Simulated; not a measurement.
# TiCo3: equation of state with PBE

Crystal: TiCo3.

```
CELL_PARAMETERS angstrom
3.57100 0.00000 0.00000
0.00000 3.57100 0.00000
0.00000 0.00000 3.57100
ATOMIC_POSITIONS crystal
Co 0.50000 0.50000 0.00000
Co 0.50000 0.00000 0.50000
Co 0.00000 0.50000 0.50000
Ti 0.00000 0.00000 0.00000
```

```json
{
  "Program": "unnamed code",
  "Task": "equation of state",
  "Functional": "PBE",
  "Potentials or basis": "all-electron LAPW, scalar-relativistic",
  "Basis error allowed": "0.001 eV/atom",
  "k mesh": "8 × 8 × 8",
  "Occupations": "fermi-dirac, width 0.05 eV",
  "Spin": "collinear spin, ferromagnetic start",
  "Starting moments": "[2.0, 2.0, 2.0, 1.0] μB"
}
```

The equilibrium volume is 11.70 Å³/atom (rough: see the caveat) and the bulk modulus is 165 GPa (rough).

Energy against volume, from the lowest point:
| volume (Å³/atom) | energy (meV/atom) |
| --- | --- |
| 10.701 | 44.97 |
| 10.929 | 25.64 |
| 11.157 | 13.89 |
| 11.384 | 5.08 |
| 11.612 | 0.00 |
| 11.840 | 0.47 |
| 12.067 | 5.99 |

All runs of the series together: 3.1 min on 4 threads of Intel(R) Xeon(R) Platinum 8488C (Sapphire Rapids), with other jobs on the host.

Caveat: the fit is doubtful: noisy points or a state that changes with volume; the starting moments weren't kept.
